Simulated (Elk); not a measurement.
# InPd (Pm-3m) in Elk: reference runs, part 2 of 2

Elk 11.2.3 (patched build).

### Step 7. Equation of state, PBE, 18.21 Å³/atom (volume scaled by 1.04)

Input file elk.in:

```
tasks
  0

xctype
  20

rgkmax
  10.0

gmaxvr
  20.0

lmaxapw
  10

lmaxo
  8

nrmtscf
  1.5

nxlo
  2

lorbcnd
  .true.

nempty
  8

epspot
  1e-06

epsengy
  1e-05

maxscl
  120

stype
  3

swidth
  0.001837466

tforce
  .true.

sppath
  './'

avec
  6.26433029390 0.00000000000 0.00000000000
  0.00000000000 6.26433029390 0.00000000000
  0.00000000000 0.00000000000 6.26433029390

atoms
  2
  'In.in'
  1
  0.0000000000 0.0000000000 0.0000000000   0.000 0.000 0.000
  'Pd.in'
  1
  0.5000000000 0.5000000000 0.5000000000   0.000 0.000 0.000

ngridk
  8 8 8
```

Input file In.in:

```
 'In'                                       : spsymb
 'indium'                                   : spname
  -49.0000                                  : spzn
   209300.4102                              : spmass
  0.285714E-06    2.5100    54.7600    600    : rminsp, rmt, rmaxsp, nrmt
  16                                        : nstsp
   1   0   1   2.00000  T                   : nsp, lsp, ksp, occsp, spcore
   2   0   1   2.00000  T
   2   1   1   2.00000  T
   2   1   2   4.00000  T
   3   0   1   2.00000  T
   3   1   1   2.00000  T
   3   1   2   4.00000  T
   3   2   2   4.00000  T
   3   2   3   6.00000  T
   4   0   1   2.00000  T
   4   1   1   2.00000  F
   4   1   2   4.00000  F
   4   2   2   4.00000  F
   4   2   3   6.00000  F
   5   0   1   2.00000  F
   5   1   1   1.00000  F
   1                                        : apword
    0.1500   0  F                           : apwe0, apwdm, apwve
   0                                        : nlx
   5                                        : nlorb
   0   2                                    : lorbl, lorbord
    0.1500   0  F                           : lorbe0, lorbdm, lorbve
    0.1500   1  F
   1   2                                    : lorbl, lorbord
    0.1500   0  F                           : lorbe0, lorbdm, lorbve
    0.1500   1  F
   2   2                                    : lorbl, lorbord
    0.1500   0  F                           : lorbe0, lorbdm, lorbve
    0.1500   1  F
   1   2                                    : lorbl, lorbord
    0.1500   0  F                           : lorbe0, lorbdm, lorbve
   -2.7840   0  T
   2   2                                    : lorbl, lorbord
    0.1500   0  F                           : lorbe0, lorbdm, lorbve
   -0.6687   0  T
```

Input file Pd.in:

```
 'Pd'                                       : spsymb
 'palladium'                                : spname
  -46.0000                                  : spzn
   193991.7927                              : spmass
  0.294884E-06    2.5100    40.2224    500    : rminsp, rmt, rmaxsp, nrmt
  14                                        : nstsp
   1   0   1   2.00000  T                   : nsp, lsp, ksp, occsp, spcore
   2   0   1   2.00000  T
   2   1   1   2.00000  T
   2   1   2   4.00000  T
   3   0   1   2.00000  T
   3   1   1   2.00000  T
   3   1   2   4.00000  T
   3   2   2   4.00000  T
   3   2   3   6.00000  T
   4   0   1   2.00000  F
   4   1   1   2.00000  F
   4   1   2   4.00000  F
   4   2   2   4.00000  F
   4   2   3   6.00000  F
   1                                        : apword
    0.1500   0  F                           : apwe0, apwdm, apwve
   0                                        : nlx
   6                                        : nlorb
   0   2                                    : lorbl, lorbord
    0.1500   0  F                           : lorbe0, lorbdm, lorbve
    0.1500   1  F
   1   2                                    : lorbl, lorbord
    0.1500   0  F                           : lorbe0, lorbdm, lorbve
    0.1500   1  F
   2   2                                    : lorbl, lorbord
    0.1500   0  F                           : lorbe0, lorbdm, lorbve
    0.1500   1  F
   0   2                                    : lorbl, lorbord
    0.1500   0  F                           : lorbe0, lorbdm, lorbve
   -3.1379   0  T
   1   2                                    : lorbl, lorbord
    0.1500   0  F                           : lorbe0, lorbdm, lorbve
   -1.8352   0  T
   2   2                                    : lorbl, lorbord
    0.1500   0  F                           : lorbe0, lorbdm, lorbve
   -0.1522   0  T
```

Launch:

```console
$ OMP_NUM_THREADS=2 elk
```

It took 31 s on 2 threads of Arm Neoverse V2, shared host; peak memory 0.16 GiB.

Results (log left out):

```
Free energy                          : -297429.9297 eV
Band gap on the k mesh               : none (metal or under the smearing width)
Density of states at the Fermi level : 1.33 states/eV per cell
```

Caveat: forces at this basis size can be off by some per cent; some core charge leaks from the spheres.

### Step 8. Equation of state, PBE, 18.56 Å³/atom (volume scaled by 1.06)

elk.in: that of step 7 with these lines changed.

```diff
@@ -52,5 +52,5 @@
 avec
-  6.26433029390 0.00000000000 0.00000000000
-  0.00000000000 6.26433029390 0.00000000000
-  0.00000000000 0.00000000000 6.26433029390
+  6.30423156263 0.00000000000 0.00000000000
+  0.00000000000 6.30423156263 0.00000000000
+  0.00000000000 0.00000000000 6.30423156263
```

In.in is that of step 7.

Pd.in is that of step 7.

Launch:

```console
$ OMP_NUM_THREADS=2 elk
```

Run time: 33 s. Hardware: 2 threads of Arm Neoverse V2, shared host; peak memory 0.16 GiB.

The run converged. Its results:

```yaml
Free_energy: -297429.9204 eV
Band_gap_on_the_k_mesh: none (metal or under the smearing width)
Density_of_states_at_the_Fermi_level: 1.35 states/eV per cell
```

Caveat: forces at this basis size can be off by some per cent; some core charge leaks from the spheres.

### Step 9. Equation of state, PBE

Potentials or basis: APW+lo converged.

No new run: the results of the series are fitted here.

What came out:

```yaml
Equilibrium_volume: 18.03 Å³/atom
Bulk_modulus: 115 GPa
Pressure_derivative_of_the_bulk_modulus: 5.6
```

Energy against volume, from the lowest point:
| volume (Å³/atom) | energy (meV/atom) |
| --- | --- |
| 16.462 | 58.54 |
| 16.813 | 33.44 |
| 17.163 | 15.92 |
| 17.513 | 5.06 |
| 17.863 | 0.00 |
| 18.214 | 0.22 |
| 18.564 | 4.90 |

### Step 10. Single point, PBE (atoms moved at random, drawn with an rms of 0.05 Å)

Input file elk.in:

```
tasks
  0

xctype
  20

rgkmax
  10.0

gmaxvr
  20.0

lmaxapw
  10

lmaxo
  10

nrmtscf
  1.5

nxlo
  2

lorbcnd
  .true.

nempty
  8

epspot
  1e-06

epsengy
  1e-05

maxscl
  120

stype
  3

swidth
  0.001837466

tforce
  .true.

sppath
  './'

avec
  6.18296614553 0.00000000000 0.00000000000
  0.00000000000 6.18296614553 0.00000000000
  0.00000000000 0.00000000000 6.18296614553

atoms
  2
  'In.in'
  1
  -0.0067690000 0.0003210000 0.0083760000   0.000 0.000 0.000
  'Pd.in'
  1
  0.4891010000 0.5068780000 0.4918490000   0.000 0.000 0.000

ngridk
  8 8 8
```

In.in: that of step 8 with these lines changed.

```diff
@@ -4,3 +4,3 @@
    209300.4102                              : spmass
-  0.285714E-06    2.5100    54.7600    600    : rminsp, rmt, rmaxsp, nrmt
+  0.285714E-06    2.4600    54.7600    600    : rminsp, rmt, rmaxsp, nrmt
   16                                        : nstsp
```

Pd.in: that of step 8 with these lines changed.

```diff
@@ -4,3 +4,3 @@
    193991.7927                              : spmass
-  0.294884E-06    2.5100    40.2224    500    : rminsp, rmt, rmaxsp, nrmt
+  0.294884E-06    2.4600    40.2224    500    : rminsp, rmt, rmaxsp, nrmt
   14                                        : nstsp
```

Potentials or basis: APW+lo converged.

Launch:

```console
$ OMP_NUM_THREADS=2 elk
```

INFO.OUT:

```text
┌─────────────────────────┐
│ Elk code version 11.2.3 │
└─────────────────────────┘

All units are atomic (Hartree, Bohr, etc.)

┌─────────────────────────────────────────────────┐
│ Ground-state run starting from atomic densities │
└─────────────────────────────────────────────────┘

Lattice vectors :
   6.182966146       0.000000000       0.000000000
   0.000000000       6.182966146       0.000000000
   0.000000000       0.000000000       6.182966146

Reciprocal lattice vectors :
   1.016208913       0.000000000       0.000000000
   0.000000000       1.016208913       0.000000000
   0.000000000       0.000000000       1.016208913

Unit cell volume      :    236.3690478
Brillouin zone volume :    1.049419185

Muffin-tin inner radius fraction :   0.1000000000E-01

Nuclei treated as point charges

Species : 1 (In)
 parameters loaded from : In.in
 name : indium
 nuclear charge    :   -49.00000000
 electronic charge :    49.00000000
 atomic mass :    209300.4102
 muffin-tin radius :    2.460000000
 number of radial points in muffin-tin :    897
 inner part over the whole radius :   0.9819018655E-02
 number on inner part of muffin-tin    :    644
 approximate nuclear radius :   0.8768807633E-04
 number of mesh points to nuclear radius :    337
 atomic positions (lattice), magnetic fields (Cartesian) :
  1 :   0.00000000  0.00000000  0.00000000    0.00000000  0.00000000  0.00000000

Species : 2 (Pd)
 parameters loaded from : Pd.in
 name : palladium
 nuclear charge    :   -46.00000000
 electronic charge :    46.00000000
 atomic mass :    193991.7927
 muffin-tin radius :    2.460000000
 number of radial points in muffin-tin :    749
 inner part over the whole radius :   0.9952517356E-02
 number on inner part of muffin-tin    :    538
 approximate nuclear radius :   0.8586907259E-04
 number of mesh points to nuclear radius :    279
 atomic positions (lattice), magnetic fields (Cartesian) :
  1 :   0.49587000  0.50655700  0.48347300    0.00000000  0.00000000  0.00000000
[... 141 lines left out ...]
Charges :
 core                        :    58.00000000
 valence                     :    37.00000000
 interstitial                :    3.613619845
 muffin-tins (core leakage)
  species : 1 (In)
   atom 1                    :    47.29934354     (  0.2929629921E-03)
  species : 2 (Pd)
   atom 1                    :    44.08703662     ( -0.2323659928E-05)
 total in muffin-tins        :    91.38638015
 total calculated charge     :    94.99970929
 total charge                :    95.00000000
 error                       :   0.2907085366E-03

RMS change in Kohn-Sham potential (target) :   0.2279068624     (  0.1000000000E-05)
Absolute change in total energy (target)   :   0.3754696155     (  0.1000000000E-04)

[... 12 loops left out; their totals and residuals stand in TOTENERGY.OUT and RMSDVS.OUT ...]

┌──────────────────┐
│ Loop number : 15 │
└──────────────────┘

Energies :
 Fermi                       :     0.35703611924522
 sum of occupied eigenvalues :     -6548.9898641692
 electron kinetic            :      11451.308067563
 core electron kinetic       :      11068.420869463
 Coulomb                     :     -22077.331205049
 Coulomb potential           :     -17603.264430161
 nuclear-nuclear             :     -1328.4930354871
 electron-nuclear            :     -23929.733431461
 Madelung                    :     -13275.698989968
 xc potential                :     -397.03350157089
 exchange                    :     -299.20480638793
 correlation                 :     -5.1193242191368
 electron entropic           :    -0.37260390264706E-03
 total energy                :     -10930.347640697
[... 9 lines left out ...]
Charges :
 core                        :    58.00000000
 valence                     :    37.00000000
 interstitial                :    3.109429168
 muffin-tins (core leakage)
  species : 1 (In)
   atom 1                    :    47.08937248     (  0.2829427933E-03)
  species : 2 (Pd)
   atom 1                    :    44.80119835     ( -0.2324456496E-05)
 total in muffin-tins        :    91.89057083
 total calculated charge     :    94.99971944
 total charge                :    95.00000000
 error                       :   0.2805571035E-03

RMS change in Kohn-Sham potential (target) :   0.7855328508E-06 (  0.1000000000E-05)
Absolute change in total energy (target)   :   0.2272690836E-05 (  0.1000000000E-04)

Convergence targets achieved

┌──────────────────┐
│ Loop number : 16 │
└──────────────────┘

Energies :
 Fermi                       :     0.35703610080977
 sum of occupied eigenvalues :     -6548.9898601106
 electron kinetic            :      11451.308057263
 core electron kinetic       :      11068.420873136
 Coulomb                     :     -22077.331192902
 Coulomb potential           :     -17603.264442649
 nuclear-nuclear             :     -1328.4930354871
 electron-nuclear            :     -23929.733393429
 Madelung                    :     -13275.698971577
 xc potential                :     -397.03347472409
 exchange                    :     -299.20480531677
 correlation                 :     -5.1193242085969
 electron entropic           :    -0.37260397856493E-03
 total energy                :     -10930.347637768
[... 9 lines left out ...]
Charges :
 core                        :    58.00000000
 valence                     :    37.00000000
 interstitial                :    3.109429617
 muffin-tins (core leakage)
  species : 1 (In)
   atom 1                    :    47.08937275     (  0.2829427705E-03)
  species : 2 (Pd)
   atom 1                    :    44.80119763     ( -0.2324455263E-05)
 total in muffin-tins        :    91.89057038
 total calculated charge     :    94.99971944
 total charge                :    95.00000000
 error                       :   0.2805570829E-03

┌──────────────────────────────┐
│ Self-consistent loop stopped │
└──────────────────────────────┘

Warning : core states of species 1 leak from the muffin-tin :   0.2829427705E-03

Wrote STATE.OUT

Warning : forces can be off the total's slope at a low rgkmax or by a GGA

Forces :
 species :    1 (In)
  atom :    1
   Hellmann-Feynman          :     0.02011503   -0.03196921    0.08088917
   IBS                       :    -0.02124368    0.03375943   -0.08534926
   total force               :    -0.00112866    0.00179022   -0.00446010
   total magnitude           :     0.00493672
 species :    2 (Pd)
  atom :    1
   Hellmann-Feynman          :     0.00875288   -0.01506586    0.03694162
   IBS                       :    -0.00762422    0.01327565   -0.03248153
   total force               :     0.00112866   -0.00179022    0.00446010
   total magnitude           :     0.00493672
```

EQATOMS.OUT:

```text
Species :    1 (In)
 atom    1 is equivalent to atom(s)
   1

Species :    2 (Pd)
 atom    1 is equivalent to atom(s)
   1
```

It took 17 min on 2 threads of Arm Neoverse V2, shared host; peak memory 0.37 GiB.

Results:

```yaml
Free_energy: -297429.9114 eV
Largest_force: 0.254 eV/Å
Band_gap_on_the_k_mesh: none (metal or under the smearing width)
Density_of_states_at_the_Fermi_level: 1.36 states/eV per cell
```

Forces on the atoms (eV/Å):
```
In  -0.058  0.092 -0.229
Pd   0.058 -0.092  0.229
```

Caveat: forces at this basis size can be off by some per cent; some core charge leaks from the spheres.

### Step 11. Overview

| task | cell | tasks | muffin-tin radii | lmaxo | tshift | gap on the mesh (eV) |
| --- | --- | --- | --- | --- | --- | --- |
| single point | as given | [0, 33, 43, 53] | In 2.51, Pd 2.51 bohr | 8 | no | none |
| equation of state | as given | - | In 2.51, Pd 2.51 bohr | 8 | - | - |
| single point | atoms moved at random, drawn with an rms of 0.05 Å | [0] | In 2.46, Pd 2.46 bohr | 10 | - | none |

Alike in all rows: level PBE; potentials or basis APW+lo converged; no spin polarisation; k mesh 8 × 8 × 8; smearing fermi-dirac 0.05 eV; rgkmax 10.

Caveats: forces at this basis size can be off by some per cent (some runs); some core charge leaks from the spheres (some runs).

Compare energies only between runs with the same functional and basis.
